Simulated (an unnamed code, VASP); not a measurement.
# ScHCl in two plane-wave programs

Wanted: the spread between two codes on one cell, functional and k mesh.

Main program and level: unnamed code; plane waves, with VASP 6.6.1 beside it; single point at LDA, single point at PBEsol and single point at RPBE.

## (1) Starting point

The cell holds 6 atoms: 2 Cl, 2 Sc and 2 H. Its edges and angles: a = 3.495 Å, b = 3.495 Å, c = 20.744 Å, α = 90.0°, β = 90.0°, γ = 120.0°. It derives from ScHCl. As first built, before any earlier steps moved the atoms (in the runner's words): kind sheets cut from a layered crystal; sheets 1. Vacuum lies along c.

Coordinates:

```xyz
6
Lattice="3.4953 0.0000 0.0000 -1.7476 3.0270 0.0000 0.0000 0.0000 20.7438" Properties=species:S:1:pos:R:3
Cl    0.0000    2.0180   13.2438
Cl    0.0000    2.0180    7.5000
Sc    1.7476    1.0090   11.6265
Sc    0.0000    0.0000    9.1173
H     0.0000    0.0000   11.1189
H     1.7476    1.0090    9.6249
```

## (2) VASP: single point, LDA

A single point gives forces, pressure and levels at one fixed geometry, so differences don't come from the geometry; what else differs is listed under the comparison.

Lines of VASP's logs that name or quote its potential files are left out.

File INCAR:

```
SYSTEM = ScHCl
PREC = Normal
ENCUT = 350
EDIFF = 1E-06
NELM = 120
ISMEAR = 0
SIGMA = 0.05
LREAL = .FALSE.
ALGO = Normal
GGA = CA
NBANDS = 25
LORBIT = 11
LWAVE = .FALSE.
LCHARG = .FALSE.
NCORE = 4
IDIPOL = 3
LDIPOL = .TRUE.
DIPOL = 0.5 0.5 0.5
LVHAR = .TRUE.
LVACPOTAV = .TRUE.
```

File POSCAR:

```
ScHCl
1.0
    3.4952533660      0.0000000000      0.0000000000
   -1.7476266830      3.0269782080      0.0000000000
    0.0000000000      0.0000000000     20.7437988004
Cl Sc H
2 2 2
Direct
    0.3333333330      0.6666666670      0.6384461650
    0.3333333330      0.6666666670      0.3615538350
    0.6666666670      0.3333333330      0.5604788170
    0.0000000000      0.0000000000      0.4395211830
    0.0000000000      0.0000000000      0.5360099470
    0.6666666670      0.3333333330      0.4639900530
```

File KPOINTS:

```
Automatic mesh
0
Gamma
3 3 1
0 0 0
```

The projector-augmented-wave data sets are Cl, Sc_sv and H (PBE family, release 64).

Launch:

```console
$ mpirun -np 4 vasp_std
```

Numbers of over 12 decimals in the logs are rounded to 6 here.

Log:

```text
[banner, memory and clock lines left out]
running    4 mpi-ranks, on    1 nodes
 distrk:  each k-point on    4 cores,    1 groups
 distr:  one band on    4 cores,    1 groups

 POSCAR found type information on POSCAR ClScH
 POSCAR found :  3 types and       6 ions
|                                                                             |
|               ----> ADVICE to this user running VASP <----                  |
|                                                                             |
|     You enforced a specific xc type in the INCAR file but a different       |
|     [... a line on the potential file left out ...]
|     I HOPE YOU KNOW WHAT YOU ARE DOING!                                     |
|                                                                             |

 LDA part: xc-table for (Slater(with rela. corr.)+CA(PZ))
 , standard interpolation
 POSCAR, INCAR and KPOINTS ok, starting setup
 FFT: planning ... GRIDC
 FFT: planning ... GRID_SOFT
 FFT: planning ... GRID
 WAVECAR not read
 entering main loop
       N       E                     dE             d eps       ncg     rms          rms(c)
DAV:   1     0.466947028926E+03    0.46695E+03   -0.14805E+04   182   0.948E+02
DAV:   2     0.305870666797E+02   -0.43636E+03   -0.43050E+03   174   0.461E+02
DAV:   3    -0.335764318599E+02   -0.64163E+02   -0.63630E+02   268   0.153E+02
DAV:   4    -0.367671364521E+02   -0.31907E+01   -0.31814E+01   228   0.281E+01
DAV:   5    -0.368871549831E+02   -0.12002E+00   -0.11996E+00   244   0.631E+00    0.146E+01
DAV:   6    -0.337964617301E+02    0.30907E+01   -0.79647E+00   218   0.272E+01    0.532E+00
DAV:   7    -0.333671215435E+02    0.42934E+00   -0.17769E+00   228   0.940E+00    0.145E+00
DAV:   8    -0.333470758301E+02    0.20046E-01   -0.29632E-01   220   0.459E+00    0.682E-01
DAV:   9    -0.333443672810E+02    0.27085E-02   -0.29117E-02   212   0.147E+00    0.530E-01
DAV:  10    -0.333429740130E+02    0.13933E-02   -0.15621E-02   211   0.111E+00    0.295E-01
DAV:  11    -0.333419186481E+02    0.10554E-02   -0.76389E-03   212   0.790E-01    0.183E-01
DAV:  12    -0.333425973015E+02   -0.67865E-03   -0.13622E-03   236   0.220E-01    0.816E-02
DAV:  13    -0.333430271905E+02   -0.42989E-03   -0.44862E-04   203   0.219E-01    0.841E-02
DAV:  14    -0.333435865110E+02   -0.55932E-03   -0.70223E-04   188   0.143E-01    0.241E-02
DAV:  15    -0.333440308309E+02   -0.44432E-03   -0.13637E-04   180   0.611E-02    0.288E-02
DAV:  16    -0.333441136859E+02   -0.82855E-04   -0.48233E-05   172   0.318E-02    0.188E-02
DAV:  17    -0.333442122256E+02   -0.98540E-04   -0.10114E-05   139   0.198E-02    0.457E-03
DAV:  18    -0.333442247959E+02   -0.12570E-04   -0.52598E-06   169   0.147E-02    0.757E-03
DAV:  19    -0.333442441144E+02   -0.19318E-04   -0.18703E-06   136   0.142E-02    0.238E-03
DAV:  20    -0.333442523947E+02   -0.82803E-05   -0.10274E-06   118   0.114E-02    0.321E-03
DAV:  21    -0.333442589033E+02   -0.65086E-05   -0.50258E-07   115   0.732E-03    0.398E-03
DAV:  22    -0.333442710562E+02   -0.12153E-04   -0.11574E-06   131   0.104E-02    0.289E-03
DAV:  23    -0.333442734301E+02   -0.23739E-05   -0.26593E-07    91   0.776E-03    0.236E-03
DAV:  24    -0.333442739580E+02   -0.52795E-06   -0.95039E-08    75   0.414E-03
|                                                                             |
|           W    W    AA    RRRRR   N    N  II  N    N   GGGG   !!!           |
|           W    W   A  A   R    R  NN   N  II  NN   N  G    G  !!!           |
|           W    W  A    A  R    R  N N  N  II  N N  N  G       !!!           |
|           W WW W  AAAAAA  RRRRR   N  N N  II  N  N N  G  GGG   !            |
|           WW  WW  A    A  R   R   N   NN  II  N   NN  G    G                |
|           W    W  A    A  R    R  N    N  II  N    N   GGGG   !!!           |
|                                                                             |
|     Did not find any points to average over, which means that no vacuum     |
|     field-free region was found. Please increase the size of  your cell     |
|     in the dimension of the dipole correction to obtain accurate            |
|     workfunction values.                                                    |
|                                                                             |

   1 F= -.33344274E+02 E0= -.33338385E+02  d E =-.117781E-01
```

OUTCAR, selected parts (step 2):

```text
ion  position               nearest neighbor table
   1  0.333  0.667  0.638-   3 2.59   3 2.59   3 2.59
   2  0.333  0.667  0.362-   4 2.59   4 2.59   4 2.59
   3  0.667  0.333  0.560-   6 2.00   5 2.08   5 2.08   5 2.08   1 2.59   1 2.59   1 2.59   4 3.22
                             4 3.22   4 3.22
   4  0.000  0.000  0.440-   5 2.00   6 2.08   6 2.08   6 2.08   2 2.59   2 2.59   2 2.59   3 3.22
                             3 3.22   3 3.22
   5  0.000  0.000  0.536-   4 2.00   3 2.08   3 2.08   3 2.08
   6  0.667  0.333  0.464-   3 2.00   4 2.08   4 2.08   4 2.08

  LATTYP: Found a hexagonal cell.
 ALAT       =     3.4952533660
 C/A-ratio  =     5.9348483867

 Subroutine GETGRP returns: Found 12 space group operations
 (whereof  6 operations were pure point group operations)

The static configuration has the point symmetry C_3v.
 The point group associated with its full space group is D_3d.

 Found      3 irreducible k-points:

   k-points           NKPTS =      3   k-points in BZ     NKDIM =      3   number of bands    NBANDS=     25

   dimension x,y,z NGX =    16 NGY =   16 NGZ =   96
   dimension x,y,z NGXF=    32 NGYF=   32 NGZF=  192

   ENCUT  =  350.0 eV  25.72 Ry    5.07 a.u.   5.33  5.33 31.64*2*pi/ulx,y,z

   NELECT =      38.0000    total number of electrons

 k-points in reciprocal lattice and weights: Automatic mesh
   0.00000000  0.00000000  0.00000000       0.111
   0.33333333 -0.00000000  0.00000000       0.667
   0.33333333  0.33333333  0.00000000       0.222

 dipolmoment           0.000000      0.000000      0.000002 electrons x Angstroem

 average (electrostatic) potential at core
       1 -97.8895       2 -97.8896       3 -51.7850       4 -51.7851       5 -37.2756
       6 -37.2749

 E-fermi :  -0.2800

 k-point     1 :       0.0000    0.0000    0.0000
  band No.  band energies     occupation
    ...
     14      -4.8859      2.00000
     15      -4.8859      2.00000
     16      -4.8449      2.00000
     17      -4.8449      2.00000
     18      -4.3300      2.00000
     19      -0.1075      0.00000
     20      -0.1075      0.00000
     21       0.0807      0.00000
     22       0.3091      0.00000
     23       0.3091      0.00000
    ...

 k-point     2 :       0.3333   -0.0000    0.0000
  band No.  band energies     occupation
    ...
     15      -5.3881      2.00000
     16      -5.2387      2.00000
     17      -5.2112      2.00000
     18      -5.1786      2.00000
     19      -1.6949      2.00000
     20      -0.2458      0.33333
     21       0.2098      0.00000
     22       1.1745      0.00000
     23       1.2462      0.00000
     24       1.4505      0.00000
    ...

 k-point     3 :       0.3333    0.3333    0.0000
  band No.  band energies     occupation
    ...
     15      -5.8701      2.00000
     16      -5.8196      2.00000
     17      -5.6817      2.00000
     18      -5.6817      2.00000
     19      -1.9793      2.00000
     20       0.6659      0.00000
     21       0.6659      0.00000
     22       1.1122      0.00000
     23       1.3548      0.00000
     24       1.3548      0.00000
    ...

  Total       -3.2911905     -3.2911905     -1.9538666     -0.0000000      0.0000000      0.0000000
  in kB      -24.0263251    -24.0263251    -14.2636029     -0.0000000      0.0000000      0.0000000
  external PRESSURE =     -20.7720844 kB  Pullay stress =       0.0000000 kB

  energy-cutoff  :      350.00
  volume of cell :      219.47
      direct lattice vectors                 reciprocal lattice vectors
     3.495253366  0.000000000  0.000000000     0.286102292  0.165181235  0.000000000
    -1.747626683  3.026978208  0.000000000     0.000000000  0.330362471  0.000000000
     0.000000000  0.000000000 20.743798800     0.000000000  0.000000000  0.048207178

 POSITION                                       TOTAL-FORCE (eV/Angst)
 -----------------------------------------------------------------------------------
     -0.00000      2.01799     13.24380        -0.000000      0.000000     -0.518148
     -0.00000      2.01799      7.50000         0.000000      0.000000      0.518148
      1.74763      1.00899     11.62646        -0.000000      0.000000      0.548966
      0.00000      0.00000      9.11734        -0.000000      0.000000     -0.548966
      0.00000      0.00000     11.11888        -0.000000      0.000000     -0.051088
      1.74763      1.00899      9.62492        -0.000000     -0.000000      0.051088
 -----------------------------------------------------------------------------------
    total drift:                                0.000000     -0.000000      0.000185

  FREE ENERGIE OF THE ION-ELECTRON SYSTEM (eV)
  ---------------------------------------------------
  free  energy   TOTEN  =       -33.3442739580 eV

  energy  without entropy=      -33.3324958373  energy(sigma->0) =      -33.33838490

 vacuum level on the upper side and lower side of the slab         3.738         3.738

 total charge
# of ion       s       p       d       tot
------------------------------------------
    1        1.582   3.492   0.000   5.073
    2        1.582   3.492   0.000   5.073
    3        2.169   6.161   1.138   9.468
    4        2.169   6.161   1.138   9.468
    5        0.555   0.008   0.000   0.564
    6        0.555   0.008   0.000   0.564
--------------------------------------------------
tot          8.613  19.322   2.276  30.210
```

## (3) the unnamed code: single point, LDA

The unnamed code runs on its default PAW (the set named soft_2) files.

The same cell, functional (in two slightly different forms), mesh and smearing now go to the unnamed code, which takes its cutoff from its data sets.

File input.yaml:

```yaml
crystal:
  lattice:
    - [3.495253366, 0.0, 0.0]
    - [-1.747626683, 3.026978208, 0.0]
    - [0.0, 0.0, 20.7437988004]
  atoms:
    - { symbol: Cl, position: [0.333333333, 0.666666667, 0.638446165] }
    - { symbol: Cl, position: [0.333333333, 0.666666667, 0.361553835] }
    - { symbol: Sc, position: [0.666666667, 0.333333333, 0.560478817] }
    - { symbol: Sc, position: [0.0, 0.0, 0.439521183] }
    - { symbol: H, position: [0.0, 0.0, 0.536009947] }
    - { symbol: H, position: [0.666666667, 0.333333333, 0.463990053] }
hamiltonian:
  xc: lda
  pseudopotentials: { kind: paw }
kpoints:
  mp_grid: { grid: [3, 3, 1] }
scf:
  occupations: { method: gaussian, width: 0.05 }
  n_extra_bands: 5
efield:
  axis: 3
  dipole_correction: true
  ramp_width: 0.04
output:
  forces: true
  eigenvalues: true
  write_density: true
  write_potential: true
  elf: true
  volumetric_format: npy
```

Launch:

```console
$ dft run input.yaml --threads 4 --pin off --max-ram 9216MiB --backend cpu --events-out ev --progress --plain --runs-dir out
```

Log:

```text
scf.n_extra_bands = 5 over 19 filled bands (N_el = 38.0): the run solves 24 bands
Engine: dft, aarch64-unknown-linux-gnu
Pseudopotentials: kind: paw
Pseudopotential: Cl, paw, valence charge 7, recommended cutoff 420 eV (normal), Cl.paw
Pseudopotential: Sc, paw, valence charge 11, recommended cutoff 420 eV (normal), Sc.paw
Pseudopotential: H, paw, valence charge 1, recommended cutoff 420 eV (normal), H.paw
Functional definition: SPW92
  exchange = slater_x
  correlation = pw_c
Crystal: 6 atoms, lattice volume = 219.471 Å³
Basis set: ecut = 420 eV, 4263 PW (Γ)
Bands: 24, of which v1, the nominal top of the filled ones, is band 19 counted from 1 (18 counted from 0)
Symmetry: 6 space group operations
k-points: 3 of 9 (time reversal used)
Non-local potential: Cl, projectors of the file, l = 0: 2, l = 1: 2, l = 2: 2
Non-local potential: Sc, projectors of the file, l = 0: 3, l = 1: 2, l = 2: 3, l = 3: 1
Non-local potential: H, projectors of the file, l = 0: 2, l = 1: 1
PAW form: soft (Blöchl's): semilocal exchange-correlation on the pseudo side does not see the compensation charge
PAW frozen core: Cl, regenerated for the run's functional, and the local potential with it (the file was generated under x = pbe(κ = 0.804, μ = 0.219515), c = pbe(β = 0.066725))
PAW frozen core: Sc, regenerated for the run's functional, and the local potential with it (the file was generated under x = pbe(κ = 0.804, μ = 0.219515), c = pbe(β = 0.066725))
PAW one-centre angular grid: Cl, 110 points (default); XC on 64 Gauss nodes
PAW one-centre angular grid: Sc, 590 points (default); XC on 64 Gauss nodes
PAW one-centre angular grid: H, 110 points (default); XC on 64 Gauss nodes
Initial density: superposition of atomic densities (neutral atoms: chi_scale 0, normalization atom), corrected by the library's trained network
Initial wavefunctions: pseudopotential atomic-orbital guess
Functional: x = slater, c = lda
SCF iter   1: F=—  HF=-6306.055193 eV  |F-HF|=—  |Δ(HF+E_count)|=         —  Δρ=5.26e-3  dr2=5.93e-2  ethr=1.77e-3  p=0.000 e·Å  D=1.39e-14 V/Å  ΔV_dip=-0.00 eV  dr2_dipole=3.57e-8  V_vac-E_F(+/−)=4.26/4.26 eV  ⟨swp⟩=6.0  Hψ=335  notcnv=0
efield: sawtooth ramp at fractional position 0.9800 (placed from the atoms, in the widest stretch of the axis that holds none; the zero of the levels goes with the place), width 0.0400; the density the first Hamiltonian is built on has a dipole p = 0.000 e·Å; the dipole correction subtracts the counter field D = 1.39e-14 V/Å, which shifts the + side's vacuum level by -0.00 eV against the − side's; the planar-averaged density in the ramp window peaks in size at 3.6e-5 e/Å³
preconditioner: auto → LDOS  [insulator: Δε(μ)=1.416 eV  Ē_g=8.441 eV  σ=0.050 eV  W_gap=0.83  n_scr=12 (ndim 8)  ℏωp=11.8 eV  f_vac=0.573  D(μ)=9.42/eV (n_scr^D=96)  ε∞_Penn≈2.9  β→1.0]
SCF iter   2: F=—  HF=-6306.041309 eV  |F-HF|=—  |Δ(HF+E_count)|=   1.39e-2  Δρ=1.94e-3  dr2=6.10e-3  ethr=1.56e-4  p=-0.000 e·Å  D=-4.21e-5 V/Å  ΔV_dip=0.00 eV  dr2_dipole=2.07e-9  V_vac-E_F(+/−)=4.08/4.08 eV  ⟨swp⟩=2.3  Hψ=140  notcnv=0  defer=1
SCF iter   3: F=—  HF=-6306.041204 eV  |F-HF|=—  |Δ(HF+E_count)|=   1.05e-4  Δρ=8.67e-4  dr2=3.27e-3  ethr=1.60e-5  p=-0.000 e·Å  D=-1.54e-5 V/Å  ΔV_dip=0.00 eV  dr2_dipole=2.04e-9  V_vac-E_F(+/−)=4.07/4.07 eV  ⟨swp⟩=2.0  Hψ=128  notcnv=0  defer=1
SCF iter   4: F=—  HF=-6306.040820 eV  |F-HF|=—  |Δ(HF+E_count)|=   3.83e-4  Δρ=4.50e-4  dr2=1.03e-3  ethr=8.61e-6  p=0.000 e·Å  D=5.21e-7 V/Å  ΔV_dip=-0.00 eV  dr2_dipole=2.28e-9  V_vac-E_F(+/−)=4.06/4.06 eV  ⟨swp⟩=3.0  Hψ=118  notcnv=0  defer=1
SCF iter   5: F=—  HF=-6306.040690 eV  |F-HF|=—  |Δ(HF+E_count)|=   1.30e-4  Δρ=2.59e-4  dr2=3.06e-4  ethr=2.71e-6  p=0.000 e·Å  D=1.44e-6 V/Å  ΔV_dip=-0.00 eV  dr2_dipole=8.67e-11  V_vac-E_F(+/−)=4.04/4.04 eV  ⟨swp⟩=2.0  Hψ=110  notcnv=0  defer=1
SCF iter   6: F=—  HF=-6306.040641 eV  |F-HF|=—  |Δ(HF+E_count)|=   4.93e-5  Δρ=1.00e-4  dr2=7.34e-5  ethr=8.06e-7  p=0.000 e·Å  D=1.64e-6 V/Å  ΔV_dip=-0.00 eV  dr2_dipole=1.12e-10  V_vac-E_F(+/−)=4.03/4.03 eV  ⟨swp⟩=2.0  Hψ=110  notcnv=0  defer=1
SCF iter   7: F=—  HF=-6306.040735 eV  |F-HF|=—  |Δ(HF+E_count)|=   9.43e-5  Δρ=3.30e-5  dr2=6.35e-6  ethr=1.93e-7  p=-0.000 e·Å  D=-3.39e-7 V/Å  ΔV_dip=0.00 eV  dr2_dipole=6.00e-11  V_vac-E_F(+/−)=4.03/4.03 eV  ⟨swp⟩=2.0  Hψ=95  notcnv=0  defer=1
SCF iter   8: F=—  HF=-6306.040738 eV  |F-HF|=—  |Δ(HF+E_count)|=   2.23e-6  Δρ=1.79e-5  dr2=7.38e-7  ethr=1.67e-8  p=-0.000 e·Å  D=-8.67e-7 V/Å  ΔV_dip=0.00 eV  dr2_dipole=7.45e-11  V_vac-E_F(+/−)=4.03/4.03 eV  ⟨swp⟩=2.0  Hψ=98  notcnv=0  defer=1
SCF iter   9: F=—  HF=-6306.040738 eV  |F-HF|=—  |Δ(HF+E_count)|=   6.08e-7  Δρ=6.18e-6  dr2=1.17e-7  ethr=1.94e-9  p=-0.000 e·Å  D=-6.04e-7 V/Å  ΔV_dip=0.00 eV  dr2_dipole=4.58e-11  V_vac-E_F(+/−)=4.03/4.03 eV  ⟨swp⟩=3.0  Hψ=146  notcnv=0  defer=1
SCF iter  10: F=-6306.040738 eV  HF=-6306.040738 eV  |F-HF|=2.51e-8  |Δ(HF+E_count)|=   1.85e-7  Δρ=1.92e-6  dr2=5.76e-9  ethr=2.63e-10  p=-0.000 e·Å  D=-4.20e-7 V/Å  ΔV_dip=0.00 eV  dr2_dipole=2.82e-11  V_vac-E_F(+/−)=4.03/4.03 eV  ⟨swp⟩=12.0  Hψ=537  notcnv=0
SCF 1 converged in 10 iterations: F = -6306.040738 eV  dr2 = 5.76e-9
  greatest PAW one-centre occupation: 0.998 electrons in one spin orbital (limit 2), on the Sc atom at site 3 (counted from 0), in its partial waves of l = 0
WARN: The output density's exchange-correlation potential varies sharply where the density is thin. Do not read a vacuum level from v_tot or v_xc, or from such a field of the output density. On a cell that repeats whose density bears no net charge and no dipole along the vacuum's axis use v_es (v_loc + v_h of the components); under efield.dipole_correction with no amplitude use v_es + v_field, which holds any externa [...]
SCF converged after 10 iterations
Free energy (F): -6306.040738 eV
Harris-Foulkes:  -6306.040738 eV  (|F-HF|=2.51e-8)
Internal energy: -6306.028960 eV  (E = F + TS)
E sigma→0 (E₀):  -6306.034849 eV
Entropy (-TS):   -0.011778 eV (-1.963 meV/atom)
Fermi energy:    1.263867 eV
Dipole field:    D = 0.000006 V/Å  (p = 0.000008 e·Å, saw-weighted, corrected)
Work function:   Φ+ = 4.0251 eV   Φ− = 4.0252 eV
Levels:          The Fermi level and band energies are counted from a zero that moves with the ramp; work functions are not
--- Per-component energies (eV) ---
  E_band       = -663.789548
  E_kinetic    = 874.495816
  E_local      = -20553.331527  (includes V_loc(G=0)·N_el)
  E_nonlocal   = 233.398739
  E_hartree    = 9769.543705
  E_xc         = -438.392245
  E_vxc        = -526.562629  (∫ρ·V_xc dr)
  E_paw        = -3070.672244  (= ΣΔE_a)
  E_vpaw       = -230.872764  (= ΣTr[D̂ρ^β])
  E_aug_tail   = -0.002098  (compensation charges beyond the density's cutoff)
  E_efield     = 0.000000  (sawtooth field / dipole correction)
  E_vefield    = 0.000000  (∫n·V_field dr)
  E_ewald      = 6877.940065
  E_core_change = 0.990829  (= ΣΔE_core)
  E_smearing   = -0.011778  (= −TS)
  E_closure    = -0.000000  (closes the sum)
  Σ components = -6306.040738   (vs F -6306.040738, Δ=0.00e0)
--- Forces (eV/Å), atoms counted from 1 ---
  atom   1  Cl     0.00000000    -0.00000000    -0.56530051
  atom   2  Cl     0.00000000     0.00000000     0.56529975
  atom   3  Sc     0.00000000     0.00000000     0.56201380
  atom   4  Sc     0.00000000    -0.00000000    -0.56201131
  atom   5  H      0.00000000    -0.00000000    -0.05717134
  atom   6  H      0.00000000     0.00000000     0.05716493
  max |Σ_I F_I| component: 4.69e-6 eV/Å
--- Band table (eV) ---
  k-point 0: bands = [... 15 lower, -3.3036, -3.3036, -2.8005, 1.4393, 1.4393, 1.6266, 1.8526, 1.8526, ... 1 higher]
  k-point 1: bands = [... 15 lower, -3.6958, -3.6688, -3.6427, -0.1503, 1.2981, 1.7551, 2.7191, 2.7927, ... 1 higher]
  k-point 2: bands = [... 15 lower, -4.2740, -4.1468, -4.1468, -0.4343, 2.2083, 2.2083, 2.6583, 2.8995, ... 1 higher]
```

Wall time 0.74 s (4 threads of Arm Neoverse V2, shared host); peak memory 0.39 GiB.

In the SCF lines HF is the Harris–Foulkes energy and dr2 the Hartree energy of the density residual, in eV; the loop may stop once dr2 is under the threshold and the program's other checks hold. Hψ counts applications of the Hamiltonian.

(Part 1 of 2 ends here.)

[Lines on the potential files, build, host, timing and source positions are cut from VASP's logs without a mark.]

[Logs are printed without paths, hosts, clocks, repeated set-up lines and the standing remarks that a program may print on its own settings, such as how far it seeks lower states.]

[Hosts, paths, dates, database ids (printed as entryN), source tags and the programs' standing remarks are cut or masked in the printed files.]
